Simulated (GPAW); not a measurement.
# NbMoW (Fmm2) in GPAW: notebook

Aim: see how the results for NbMoW move with the level of theory and the settings. Levels: PBEsol, LDA. Tasks: band structure.

All numbers are computed with GPAW 26.7.0; they aren't measurements. Logs are shortened: lines on timing, memory, paths and dates and some standing lists are left out, and cuts for length are marked. The log counts tension as positive stress, the text compression.

## (1) The structure

The structure is orthorhombic, space group Fmm2 (No. 42). The conventional cell has a = 3.209 Å, b = 4.546 Å, c = 13.616 Å, α = 90.00°, β = 90.00°, γ = 90.00°. Around W (site symmetry mm2) lie 2 Mo at 2.70 Å and 4 W at 2.78 Å and 2 Nb at 2.82 Å. Around Mo (site symmetry mm2) lie 2 W at 2.70 Å and 4 Mo at 2.78 Å and 2 Nb at 2.81 Å. Nb (site symmetry mm2) is surrounded by 4 Nb at 2.78 Å and 2 Mo at 2.81 Å and 2 W at 2.82 Å.

The cell comes from a database or a generator and needn't be the stable form of this composition.

## (2) Band structure, PBEsol

Contents of run.py:

```python
from ase import Atoms
from ase.dft.bandgap import bandgap
from ase.io import write
from ase.units import GPa
from gpaw import GPAW, PW, setup_paths

setup_paths.insert(0, '.')

atoms = Atoms(['W', 'Mo', 'Nb'],
              cell=[[0.0, 2.27316204, 6.80817098],
                    [1.60428321, 0.0, 6.80817098],
                    [1.60428321, 2.27316204, 0.0]],
              scaled_positions=[[0.66307042, 0.66307042, 0.33692958],
                                [0.00325105, 0.00325105, 0.99674895],
                                [0.33367754, 0.33367754, 0.66632246]],
              pbc=True)

calc = GPAW(mode=PW(600),
            xc='PBEsol',
            kpts={'size': (7, 7, 7), 'gamma': True},
            occupations={'name': 'fermi-dirac', 'width': 0.05},
            nbands=38,
            convergence={'density': 1e-05, 'energy': 1e-05},
            maxiter=150,
            txt='gpaw.txt')
atoms.calc = calc
energy = atoms.get_potential_energy()
forces = atoms.get_forces()
stress = atoms.get_stress()
calc.write('gs.gpw')
write('result.traj', atoms)
print(f'Energy: {energy:.6f} eV')
print('Forces (eV/A):')
print(forces.round(4))
print('Stress (GPa):', (stress / GPa).round(3))
print('Fermi level:', round(calc.get_fermi_level(), 4), 'eV')
print(f'Gap: {bandgap(calc)[0]:.4f} eV, direct: {bandgap(calc, direct=True)[0]:.4f} eV')

path = atoms.cell.bandpath('GYTZGXA1Y,TX1,XAZ,LG', npoints=60, eps=1e-4)
bs_calc = calc.fixed_density(kpts=path, symmetry='off', nbands=53,
                             convergence={'bands': 'CBM+6.0', 'eigenstates': 1e-6}, txt='bands.txt')
bs = bs_calc.band_structure()
bs.write('bs.json')
print(f'Gap on the path: {bandgap(bs_calc)[0]:.4f} eV')
```

Potentials or basis: PAW data sets generated in the run's folder for this functional, pw.

Command:

```console
$ gpaw-setup -f PBEsol Mo Nb W
$ OMP_NUM_THREADS=1 python run.py
```

gpaw.txt:

```text
__  _  _
 | _ |_)|_||  |
 |__||  | ||/\| - 26.7.0

Input parameters:
  mode=PW(ecut=600.0),
  convergence={'density': 1e-05, 'energy': 1e-05},
  kpts=MonkhorstPack(size=(7, 7, 7), gamma=True),
  maxiter=150,
  nbands=38,
  occupations=Occupations(name='fermi-dirac', width=0.05),
  xc=XC(name='PBEsol')

Diagonalizing LCAO Hamiltonian
Converting LCAO to pw mode

       W

       Nb

       Mo

Atoms  # Å, Bohr magnetons
|   | symbol |        x |        y |        z |    initial magnetic moments |
|---|--------|----------|----------|----------|-----------------------------|
| 0 |      W | 1.604283 | 2.273162 | 9.028594 | ( 0.0000,  0.0000,  0.0000) |
| 1 |     Mo | 1.604283 | 2.273162 | 0.044267 | ( 0.0000,  0.0000,  0.0000) |
| 2 |     Nb | 1.604283 | 2.273162 | 4.543467 | ( 0.0000,  0.0000,  0.0000) |

Unit cell  # Å
| periodic |        x |        y |        z |  lengths |    angles |
|----------|----------|----------|----------|----------|-----------|
|      yes | 0.000000 | 2.273162 | 6.808171 | 7.177636 | 82.400315 |
|      yes | 1.604283 | 0.000000 | 6.808171 | 6.994635 | 75.004069 |
|      yes | 1.604283 | 2.273162 | 0.000000 | 2.782264 | 22.595616 |

Number of symmetries: 4
Symmetry operations  # r_c * U_cc + t_c -> r_c
|   | kind |            matrix            |
|---|------|------------------------------|
| 0 |  σ   |  1, 0, 0,  1, 0,-1,  1,-1, 0 |
| 1 |  E   |  1, 0, 0,  0, 1, 0,  0, 0, 1 |
| 2 |  C2  |  0, 1,-1,  1, 0,-1,  0, 0,-1 |
| 3 |  σ   |  0, 1,-1,  0, 1, 0, -1, 1, 0 |

BZ-sampling:
  Number of BZ points: 343
  Number of IBZ points: 64

  Monkhorst-Pack size: [7, 7, 7]
  Monkhorst-Pack shift: [0, 0, 0]

K-points  # in reciprocal-cell coordinates
|     |                                coordinates |     weight |
|-----|--------------------------------------------|------------|
|   0 | (  0.00000000,   0.00000000,   0.00000000) | 0.00291545 |
|   1 | (  0.00000000,   0.14285714,   0.14285714) | 0.00583090 |
|   2 | (  0.00000000,   0.28571429,   0.28571429) | 0.00583090 |
|   3 | (  0.00000000,   0.42857143,   0.42857143) | 0.00583090 |
|   4 | (  0.14285714,  -0.42857143,  -0.42857143) | 0.01166181 |
|   5 | (  0.14285714,  -0.28571429,  -0.42857143) | 0.01166181 |
|   6 | (  0.14285714,   0.00000000,   0.14285714) | 0.00583090 |
|   7 | (  0.14285714,   0.14285714,   0.00000000) | 0.00583090 |
|   8 | (  0.14285714,   0.14285714,   0.14285714) | 0.02332362 |
|   9 | (  0.14285714,   0.14285714,   0.28571429) | 0.01166181 |
| ... |                                            |            |
|  63 | (  0.42857143,   0.42857143,   0.42857143) | 0.02332362 |

Plane wave coefficients: 1681
Cutoff: 600.0 eV

Spin-components: 1 (collinear spins)
Bands:           38
Projectors:      18
Spin-degeneracy: 2
Datatype:        complex128

Parallelization:
  kpt:    1
  domain: 1
  band:   1

Density:
  Valence electrons: 41.0
  Components: 1
  Grid points: [42 42 42]
  Charge: 0.0  # |e|

Potential:
  Grid points: [42 42 42]

species:
  W:
    name:    Tungsten
    Z:       74.0
    valence: 14
    core:    60
    charge:  0.0  # [|e|]
    compensation charges:
      type: gauss
      rc: 0.40  # [Å]
      lmax: 2
    cutoffs:
      filter: 2.36  # [Å]
      core: 3.02  # [Å]
    projectors
    | kind |    occ | energy [eV] | rcut [Å] |
    |------|--------|-------------|----------|
    |   5s |  2.000 |     -78.864 |    1.344 |
    |   6s |  2.000 |      -5.730 |    1.344 |
    |   5p |  6.000 |     -43.252 |    1.355 |
    |   6p |  0.000 |      -1.338 |    1.355 |
    |   5d |  4.000 |      -4.526 |    1.228 |
    |    d |        |      22.686 |    1.228 |

    Using partial waves for W as LCAO basis

  Mo:
    name:    Molybdenum
    Z:       42.0
    valence: 14
    core:    28
    charge:  0.0  # [|e|]
    compensation charges:
      type: gauss
      rc: 0.38  # [Å]
      lmax: 2
    cutoffs:
      filter: 2.16  # [Å]
      core: 1.42  # [Å]
    projectors
    | kind |    occ | energy [eV] | rcut [Å] |
    |------|--------|-------------|----------|
    |   4s |  2.000 |     -64.262 |    1.238 |
    |   5s |  1.000 |      -4.116 |    1.238 |
    |   4p |  6.000 |     -38.461 |    1.296 |
    |   5p |  0.000 |      -1.012 |    1.296 |
    |   4d |  5.000 |      -3.770 |    1.296 |
    |    d |        |      23.442 |    1.296 |

    Using partial waves for Mo as LCAO basis

  Nb:
    name:    Niobium
    Z:       41.0
    valence: 13
    core:    28
    charge:  0.0  # [|e|]
    compensation charges:
      type: gauss
      rc: 0.40  # [Å]
      lmax: 2
    cutoffs:
      filter: 2.35  # [Å]
      core: 1.51  # [Å]
    projectors
    | kind |    occ | energy [eV] | rcut [Å] |
    |------|--------|-------------|----------|
    |   4s |  2.000 |     -58.318 |    1.323 |
    |   5s |  1.000 |      -4.011 |    1.323 |
    |   4p |  6.000 |     -34.497 |    1.323 |
    |   5p |  0.000 |      -1.086 |    1.323 |
    |   4d |  4.000 |      -3.056 |    1.244 |
    |    d |        |      24.155 |    1.244 |

    Using partial waves for Nb as LCAO basis

Reference energy: -652566.094406  # eV

eigensolver:
  PPCG
  Converge bands: occupied
  niter=2

density mixing:
  MSR1-Mixer
  Pratt-step length: 0.05
  Maximum mixing coefficient: 0.75
  Old densities: 10
  SVD Regularization: 0.005
  Good broyden scale: 1.0
  Trust region scale: 1.0
  Backstep threshold: 4.0
  History deletion threshold: 6.0
  Fourier metric: weight=20.0, sigma=0.015

occupation numbers:
  Fermi-Dirac:
    width: 0.0500  # eV

poisson solver:
  ecut: 4800.0  # eV

xc functional:
  name: PBEsol with 2 nearest neighbor stencil

convergence criteria:
- Maximum integral of absolute [dens]ity change: 1e-05 electrons / valence electron
- Maximum [total energy] change in last 3 cyles: 1e-05 eV / valence electron
- Maximum integral of absolute [eigenst]ate change: 4e-08 eV^2 / valence electron
maximum number of iterations: 150

SCF iterations
|iter     | |      energy | eigst |  dens |
|---------|-|-------------|-------|-------|
|iter:   1| |  -37.981491 | +0.22 |       |
|iter:   2| |  -37.393652 | -2.03 | -1.06 |
|iter:   3| |  -36.527133 | -1.48 | -1.10 |
|iter:   4| |  -35.852056 | -1.65 | -1.29 |
|iter:   5| |  -36.196190 | -2.32 | -1.81 |
|iter:   6| |  -35.782904 | -2.71 | -1.47 |
|iter:   7| |  -35.783539 | -3.75 | -2.14 |
|iter:   8| |  -35.783401 | -4.77 | -2.82 |
|iter:   9| |  -35.783405c| -6.56 | -3.67 |
|iter:  10| |  -35.783407c| -7.36 | -4.06 |
|iter:  11| |  -35.783407c| -7.44c| -4.64 |
|iter:  12| |  -35.783407c| -8.43c| -5.46c|

Converged in 12 steps
Energy contributions relative to reference atoms: (reference = -652566.094406)

Energy contributions:
  Kinetic:         -16.189456
  Coulomb:           3.391333
  Zero:             -0.349074
  External:          0.000000
  Xc:              -22.630335
  Entropy:          -0.011751
  Spinorbit:         0.000000
  ----------------------------
  Free energy:     -35.789282
  Extrapolated:    -35.783407

dipole moment: (0.000004, 0.000005, -49.999945)  # |e|*Ang

Fermi level: 12.806
Eigenvalues  # (at kpt = [0.000, 0.000, 0.000])
| band index |      eig [eV] | occ [0-2] |
|------------|---------------|-----------|
|          0 |       -60.837 |     2.000 |
|        ... |               |           |
|         14 |         8.524 |     2.000 |
|         15 |        10.093 |     2.000 |
|         16 |        10.809 |     2.000 |
|         17 |        12.035 |     2.000 |
|         18 |        12.078 |     2.000 |
|         19 |        12.124 |     2.000 |
[... 8 lines left out ...]
|         28 |        16.388 |     0.000 |
|         29 |        16.679 |     0.000 |
|        ... |               |           |
|         37 |        33.853 |     0.000 |

No gap
No difference between direct/indirect transitions

Forces  # eV/Ang
|        x |        y |        z |
|----------|----------|----------|
|  0.00000 | -0.00000 |  0.18459 |  # W    0
| -0.00000 |  0.00000 | -0.16179 |  # Mo   1
|  0.00000 | -0.00000 | -0.02278 |  # Nb   2

Stress tensor  # eV/Ang^3
|         x |         y |         z |
|-----------|-----------|-----------|
|  0.046945 |  0.000000 | -0.000000 |
|  0.000000 |  0.046515 | -0.000000 |
| -0.000000 | -0.000000 |  0.042403 |

# Writing to gs.gpw (mode='')
```

Wall time 9.3 min (1 thread of Arm Neoverse V2, shared host); peak memory 0.62 GiB.

Results:

| Quantity | Value |
| --- | --- |
| Free energy | -35.7893 eV |
| Pressure | -7.3 GPa |
| Largest force | 0.185 eV/Å |
| Band gap along the path | none (metal or under the smearing width) |

Forces in eV/Å, atoms in the order of the input:
```
W    0.000  0.000  0.185
Mo   0.000  0.000 -0.162
Nb   0.000  0.000 -0.023
```

Stress tensor (GPa, compression positive):
```
-7.52  0.00  0.00
 0.00 -7.45  0.00
 0.00  0.00 -6.79
```

Levels at the corners of the path, in eV from the Fermi level:
| point | band 19 | band 20 | band 21 | band 22 | band 23 | band 24 |
| --- | --- | --- | --- | --- | --- | --- |
| Γ | -0.73 | -0.68 | -0.52 | -0.23 | 1.68 | 1.84 |
| Y | 1.54 | 1.62 | 1.71 | 1.98 | 2.21 | 2.74 |
| T | -1.26 | -1.03 | 0.73 | 1.14 | 4.11 | 4.95 |
| Z | -0.90 | -0.74 | -0.11 | 1.09 | 1.27 | 1.65 |
| Γ | -0.73 | -0.68 | -0.52 | -0.23 | 1.68 | 1.84 |
| X | -1.74 | -1.45 | 2.12 | 2.33 | 2.46 | 2.77 |
| A1 | -1.07 | -1.00 | -0.56 | 2.05 | 2.75 | 2.77 |
| Y | 1.54 | 1.62 | 1.71 | 1.98 | 2.21 | 2.74 |
| T | -1.26 | -1.03 | 0.73 | 1.14 | 4.11 | 4.95 |
| X1 | -1.74 | -1.45 | 2.12 | 2.33 | 2.46 | 2.77 |
| X | -1.74 | -1.45 | 2.12 | 2.33 | 2.46 | 2.77 |
| A | -1.07 | -1.00 | -0.56 | 2.05 | 2.75 | 2.77 |
| Z | -0.90 | -0.74 | -0.11 | 1.09 | 1.27 | 1.65 |
| L | -0.75 | -0.50 | 1.56 | 1.68 | 2.12 | 2.52 |
| Γ | -0.73 | -0.68 | -0.52 | -0.23 | 1.68 | 1.84 |

Caveat: spin-orbit coupling is left out, which moves the levels of the heavy elements; the program warned that so skewed a cell can give wrong results.

## (3) Band structure, LDA

Changes to run.py since step 2:

```diff
@@ -4,5 +4,3 @@
 from ase.units import GPa
-from gpaw import GPAW, PW, setup_paths
-
-setup_paths.insert(0, '.')
+from gpaw import GPAW, PW
 
@@ -18,3 +16,3 @@
 calc = GPAW(mode=PW(600),
-            xc='PBEsol',
+            xc='LDA',
             kpts={'size': (7, 7, 7), 'gamma': True},
```

Potentials or basis: the program's PAW data sets (release 1.2.1) made for this functional, pw.

Command:

```console
$ OMP_NUM_THREADS=1 python run.py
```

Wall time 8.3 min (1 thread of Arm Neoverse V2, shared host); peak memory 0.62 GiB.

The run converged. Its results:

```yaml
Free_energy: -36.9217 eV
Pressure: -12.3 GPa
Largest_force: 0.136 eV/Å
Band_gap_along_the_path: none (metal or under the smearing width)
```

Forces on the atoms (eV/Å):
```
W    0.000  0.000  0.136
Mo   0.000  0.000 -0.096
Nb   0.000  0.000 -0.040
```

Stress tensor (GPa, compression positive):
```
-12.63   0.00   0.00
  0.00 -12.47   0.00
  0.00   0.00 -11.92
```

Levels at the corners of the path, in eV from the Fermi level:
```tsv
point	band 18	band 19	band 20	band 21	band 22	band 23	band 24	band 25
Γ	-0.79	-0.72	-0.70	-0.55	-0.21	1.66	1.81	2.20
Y	-2.82	1.60	1.62	1.70	1.96	2.18	2.71	3.13
T	-1.46	-1.26	-1.05	0.71	1.11	4.10	4.94	5.00
Z	-1.02	-0.92	-0.76	-0.13	1.06	1.25	1.71	1.79
Γ	-0.79	-0.72	-0.70	-0.55	-0.21	1.66	1.81	2.20
X	-2.10	-1.72	-1.44	2.09	2.31	2.44	2.75	3.27
A1	-2.68	-1.08	-1.01	-0.54	2.04	2.73	2.74	3.23
Y	-2.82	1.60	1.62	1.70	1.96	2.18	2.71	3.13
T	-1.46	-1.26	-1.05	0.71	1.11	4.10	4.94	5.00
X1	-2.10	-1.72	-1.44	2.09	2.31	2.44	2.75	3.27
X	-2.10	-1.72	-1.44	2.09	2.31	2.44	2.75	3.27
A	-2.68	-1.08	-1.01	-0.54	2.04	2.73	2.74	3.23
Z	-1.02	-0.92	-0.76	-0.13	1.06	1.25	1.71	1.79
L	-2.20	-0.72	-0.49	1.55	1.72	2.09	2.48	3.01
Γ	-0.79	-0.72	-0.70	-0.55	-0.21	1.66	1.81	2.20
```

Caveat: spin-orbit coupling is left out, which moves the levels of the heavy elements; the program warned that so skewed a cell can give wrong results.

## (4) The reference run

An earlier run on the cell as given: functional PBEsol; potentials or basis PAW data sets generated in the run's folder for this functional; cutoff 600 eV; basis pw; k mesh 10 × 10 × 10; occupations fermi-dirac, width 0.05 eV; no spin polarisation.

- Pressure: -7.6 GPa
- Largest force: 0.198 eV/Å
- Band gap on the k mesh: none (metal or under the smearing width)
